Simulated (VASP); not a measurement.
ZrCu:

```xyz
2
Lattice="3.2527 0.0000 0.0000 0.0000 3.2527 0.0000 0.0000 0.0000 3.2527" Properties=species:S:1:pos:R:3 pbc="T T T"
Zr    1.6263    1.6263    1.6263
Cu    0.0000    0.0000    0.0000
```

The cell comes from a database or a generator and needn't be the stable form of this composition.

| Item | Value |
| --- | --- |
| Program | VASP 6.6.1 |
| Task | single point |
| Functional | LDA |
| Potentials or basis | VASP PAW LDA potentials, release 64 (Zr_sv, Cu) |
| Cutoff | 900 eV |
| k mesh | 17 × 17 × 17 |
| Occupations | methfessel-paxton, width 0.1 eV |
| Spin | no spin polarisation |

On this cell: pressure -6.7 GPa; largest force zero by symmetry; band gap on the k mesh none (metal or under the smearing width).

The same run follows on a disturbed copy (grid = ENCUT=900 k=17x17x17 ISMEAR=1 SIGMA=0.1 PREC=Accurate EDIFF=1e-08 LREAL=False ADDGRID=False LASPH=True; atoms moved at random, drawn with an rms of 0.1 Å):

```
Zr Cu
1.0
     3.25266    0.00000    0.00000
     0.00000    3.25266    0.00000
     0.00000    0.00000    3.25266
Zr Cu
1 1
Cartesian
  1.7155 1.6093 1.5115
  0.0018 -0.0186 -0.0590
```

Task: What changes?

Result: The energy (extrapolated to zero smearing) moves by +7.4 meV/atom; pressure -6.3 GPa; largest force 0.288 eV/Å; band gap on the k mesh none (metal or under the smearing width).

Forces on the atoms (eV/Å):
```
Zr  -0.241 -0.004  0.157
Cu   0.241  0.004 -0.157
```

Stress tensor (GPa, compression positive):
```
-6.34  0.01 -0.26
 0.01 -6.32  0.00
-0.26  0.00 -6.33
```

Cost: of two timed runs behind this (LDA single point; inputs of 2 atoms), the shorter took 69 s of wall time and the longer 16 min, on one MPI rank of Intel Xeon 6975P-C (Granite Rapids). Launch command: `mpirun -np 1 vasp_std > vasp.out`. The hosts were shared, so the times are rough.
